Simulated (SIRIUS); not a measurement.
**BaF2 under changes of volume**

One of the cells (17.812 Å³/atom); the others are scaled copies at fixed shape and fractional positions:

```xyz
6
Lattice="4.4554 0.0000 0.0000 -2.2277 3.8585 0.0000 0.0000 0.0000 6.2167" Properties=species:S:1:pos:R:3 pbc="T T T"
Ba    2.2277    1.2862    4.6625
Ba    0.0000    2.5723    1.5542
F     0.0000    2.5723    4.6625
F     2.2277    1.2862    1.5542
F     0.0000    0.0000    0.0000
F     0.0000    0.0000    3.1083
```

The cell comes from a database or a generator and needn't be the stable form of this composition.

- Program: SIRIUS 7.12.0
- Functional: PBEsol
- Potentials or basis: all-electron FP-LAPW
- Cutoff: 273 eV
- Basis: apw+lo standard
- k mesh: 5 × 5 × 3
- Occupations: fermi-dirac, width 0.05 eV
- Spin: no spin polarisation

| volume (Å³/atom) | energy over the lowest point (meV/atom) | gap on the mesh (eV) |
| --- | --- | --- |
| 16.743 | 0.00 | 6.17 |
| 17.099 | 3.65 | 6.04 |
| 17.456 | 10.19 | 5.92 |
| 17.812 | 19.17 | 5.80 |
| 18.168 | ? | ? |
| 18.524 | 43.18 | 5.58 |
| 18.881 | 57.93 | 5.47 |

Problem. What does the run at 18.168 Å³/atom give?

Solution. Energy over the lowest point 30.30 meV/atom; gap on the mesh 5.69 eV.

Worked out: A Birch-Murnaghan fit of order 3 (a polynomial in V^(-2/3)) to the other rows has its minimum at 16.51 Å³/atom, just outside them, with B0 = V·E''(V) = 72 GPa and B' = 4.9 at fixed shape and positions, which overstates the stiffness. It gives 30.23 meV/atom at 18.168 Å³/atom, against the run's 30.30. A straight line through the other rows of the gap, of slope -5.8 eV per unit of ln V (its deformation potential), gives 5.69 eV, against the run's 5.69.

Energies are extrapolated to zero smearing.

Caveats: spin-orbit coupling is left out, which moves the levels of the heavy elements; an odd mesh through Γ misses points on the zone boundary, where band edges often lie.

Timing: 7 timed runs behind this (PBEsol equation of state; inputs of 6 atoms) needed 4 to 4.9 min of wall time each (median 4.6 min), on 2 threads of Arm Neoverse V2. The hosts were shared with other jobs.
